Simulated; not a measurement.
Mn2B:

```
Mn B
1.0
    -2.57400    2.57400    2.10400
     2.57400   -2.57400    2.10400
     2.57400    2.57400   -2.10400
Mn B
4 2
Direct
  0.83700 0.66300 0.50000
  0.33700 0.83700 0.17400
  0.16300 0.33700 0.50000
  0.66300 0.16300 0.82600
  0.75000 0.75000 0.00000
  0.25000 0.25000 0.00000
```

Below is the output of the program for this cell. Logs are shortened: lines on timing, memory, paths and dates and some standing lists are left out, and cuts for length are marked.

```text
Warning: RAYON_NUM_THREADS=4 ignored (pool sized by the plan → 4); use --threads N
LAPW: plane waves up to 9.040 Å⁻¹, error target 2.0e-3 eV per atom; small_component_spin mean_spin; B in spheres of 1.009 Å, 5 of its electrons in bands, Dirac shells []; Mn in spheres of 1.187 Å, 15 of its electrons in bands, Dirac shells [] (how accurate: hamiltonian.pseudopotentials.lapw.basis_error, Limitations)
Engine: dft, x86_64-unknown-linux-gnu
Pseudopotentials: kind: all_electron
Pseudopotential: Mn, LAPW, valence charge 15, lapw/all_electron/scalar/gaussian/Mn, Koelling and Harmon's equation, gaussian nucleus
Pseudopotential: B, LAPW, valence charge 5, lapw/all_electron/scalar/gaussian/B, Koelling and Harmon's equation, gaussian nucleus
Functional definition: SPW92
  exchange = slater_x
  correlation = pw_c
Crystal: 6 atoms, lattice volume = 55.760 Å³
Basis set: ecut = 311.36466473199346 eV, 695 PW (Γ), exchange–correlation at level 2
Bands: 52, of which v1, the nominal top of the filled ones, is band 35 counted from 1 (34 counted from 0)
Symmetry: 16 space group operations
Space group: I4/mcm (ITA 140), of the structure as read, at distance tolerance 3.8e-5 Å
[... 87 lines left out ...]
  E_kinetic    = 128721.235454
  E_xc         = -5665.146171
  E_electrostatic = -250281.346325  (all electrons and nuclei)
  E_smearing   = -0.039473  (= −TS)
  E_closure    = 0.000000  (closes the sum)
  E_atoms      = -127165.708081  (free atoms, spherical and without spin; not in F)
  Σ components = -127225.296516   (vs F -127225.296516, Δ=0.00e0)
  Basis errors (estimates in eV, not in F): energy 4.3e-4 per atom: plane waves 3.5e-4 (1.8e-4 summed), levels above the bands 3.5e-102, relativity 5.7e-9, radial functions 8.5e-5, core shells 7.5e-8; eigenvalues (radial functions only) 2.9e-6; not estimated: angular momenta, meshes, grids; target (lapw.basis_error) 2.0e-3; muffin-tin radii B 1.009 Å, Mn 1.187 Å
--- Forces (eV/Å), atoms counted from 1 ---
  atom   1  Mn    -0.10238274     0.22853988     0.00000000
  atom   2  Mn     0.10238266     0.22853993     0.00000000
  atom   3  Mn     0.10238266    -0.22853993     0.00000000
  atom   4  Mn    -0.10238274    -0.22853988    -0.00000000
  atom   5  B      0.00000009     0.00000000     0.00000000
  atom   6  B      0.00000009     0.00000000     0.00000000
  max |Σ_I F_I| component: 1.60e-8 eV/Å
--- Stress (GPa, compression-positive) ---
      -31.404287       0.000000       0.000000
        0.000000     -30.812861       0.000000
        0.000000       0.000000     -28.641958
  P = ⅓ Tr σ = -30.2864 GPa (-302.864 kbar)
--- Band table (eV; the first three rows and the last of 190) ---
  k-point 0 ↑: bands = ["-152.9478", "-152.9468", "-60.6008", "-60.5592", "-59.8423", "-59.8099", "-29.8012", "-29.7701", "-29.7323", "-29.7318", "-29.6898", "-29.6753", "-29.0706", "-29.0376", "-28.9798", "-28.9044", "-28.8803", "-28.8549", "6.7165", "12.3929", "13.7727", "14.0520", "14.3091", "14.3223", "15.1626", "15.3180", "15.3241", "15.5406", "15.6121", "15.9950", "17.2779", "17.5312", "17.5904", "17.7951", "17.9304", "18.5878", "18.8895", "18.9195", "19.5169", "20.3955", "21.2658", "21.2926", "22.6172", "22.6450", "23.4911", "23.7184", "24.6144", "27.9482", "28.2169", "28.2366", "28.6118", "29.6078"]
  k-point 1 ↑: bands = ["-152.9478", "-152.9468", "-60.5993", "-60.5602", "-59.8418", "-59.8110", "-29.7994", "-29.7724", "-29.7373", "-29.7274", "-29.6887", "-29.6723", "-29.0676", "-29.0365", "-28.9765", "-28.9108", "-28.8840", "-28.8556", "6.8663", "12.4638", "13.4433", "13.4990", "14.5589", "14.6909", "15.2049", "15.2860", "15.3201", "15.4610", "15.6544", "15.9400", "17.3267", "17.5334", "17.6103", "17.6582", "17.8564", "18.6980", "18.8870", "19.0212", "19.5313", "20.2946", "20.7522", "21.3319", "22.3987", "22.5121", "23.6589", "24.0473", "25.3423", "27.4318", "28.4063", "28.8863", "29.2587", "29.6905"]
  k-point 2 ↑: bands = ["-152.9478", "-152.9468", "-60.5954", "-60.5627", "-59.8405", "-59.8138", "-29.7910", "-29.7766", "-29.7489", "-29.7176", "-29.6894", "-29.6667", "-29.0647", "-29.0309", "-28.9683", "-28.9284", "-28.8899", "-28.8575", "7.2825", "12.5630", "12.6586", "13.1359", "14.6153", "14.8522", "15.1707", "15.2826", "15.3685", "15.5234", "15.7700", "15.8623", "17.4231", "17.4417", "17.6125", "17.6728", "17.7027", "18.8415", "18.8690", "19.2004", "19.5683", "19.9983", "20.2005", "21.3005", "21.8871", "22.3469", "23.8626", "24.7765", "26.4067", "27.4534", "28.8923", "29.2211", "29.3987", "29.9406"]
  k-point 94 ↓: bands = ["-152.9478", "-152.9468", "-60.5775", "-60.5750", "-59.8316", "-59.8288", "-29.8173", "-29.8059", "-29.7805", "-29.7007", "-29.6374", "-29.6306", "-29.0990", "-28.9851", "-28.9788", "-28.9379", "-28.8931", "-28.8657", "9.1780", "11.6194", "12.2869", "12.2872", "14.2374", "14.7209", "14.7212", "15.2890", "15.6311", "16.2125", "16.5411", "16.5733", "16.7749", "16.8871", "17.3118", "17.6531", "18.0384", "18.1749", "18.8859", "19.3661", "19.3690", "19.4076", "19.6665", "19.6970", "19.8141", "21.3131", "25.4544", "25.4567", "27.4948", "29.3875", "30.1538", "30.1546", "30.5897", "31.7602"]
```

What input gives this log?

Band structure with LDA, collinear spin, ferromagnetic start. The files as run (others can give the same):

input.yaml
```yaml
crystal:
  lattice:
    - [-2.574, 2.574, 2.104]
    - [2.574, -2.574, 2.104]
    - [2.574, 2.574, -2.104]
  atoms:
    - { symbol: Mn, position: [0.837, 0.663, 0.5], spin: 4.0 }
    - { symbol: Mn, position: [0.337, 0.837, 0.174], spin: 4.0 }
    - { symbol: Mn, position: [0.163, 0.337, 0.5], spin: 4.0 }
    - { symbol: Mn, position: [0.663, 0.163, 0.826], spin: 4.0 }
    - { symbol: B, position: [0.75, 0.75, 0.0] }
    - { symbol: B, position: [0.25, 0.25, 0.0] }
kpoints:
  mp_grid: { grid: [8, 8, 8] }
  band_path:
    path:
      - [0.0, 0.0, 0.0]
      - [0.0, 0.0, 0.5]
      - [-0.5, 0.5, 0.5]
      - [0.0, 0.0, 0.0]
      - [0.4170376589, 0.4170376589, -0.4170376589]
      - [0.25, 0.25, 0.25]
      - [0.0, 0.5, 0.0]
      - [-0.4170376589, 0.5829623411, 0.4170376589]
    npoints: 8
scf:
  occupations: { method: fermi_dirac, width: 0.05 }
hamiltonian:
  xc: lda
  pseudopotentials: { kind: all_electron, lapw: { basis_error: 0.002 } }
magnetization:
  spin_polarized: true
output:
  forces: true
  stress: true
  eigenvalues: true
```

Potentials or basis: all-electron LAPW, scalar-relativistic.
The run is started by
```bash
$ dft run input.yaml --threads 4 --pin off --max-ram 14336MiB --backend cpu --events-out ev --progress --plain --runs-dir out
```

Caveat: the pressure on the cell as given is tens of GPa; the starting moments weren't kept.

Timing: the LDA band structure behind this (6 atoms in its input) took 7.3 min of wall time on 4 threads of Intel Xeon Gold 6455B (Sapphire Rapids), with a peak memory of 4.5 GiB. The host was shared with other jobs. The program was a development build.
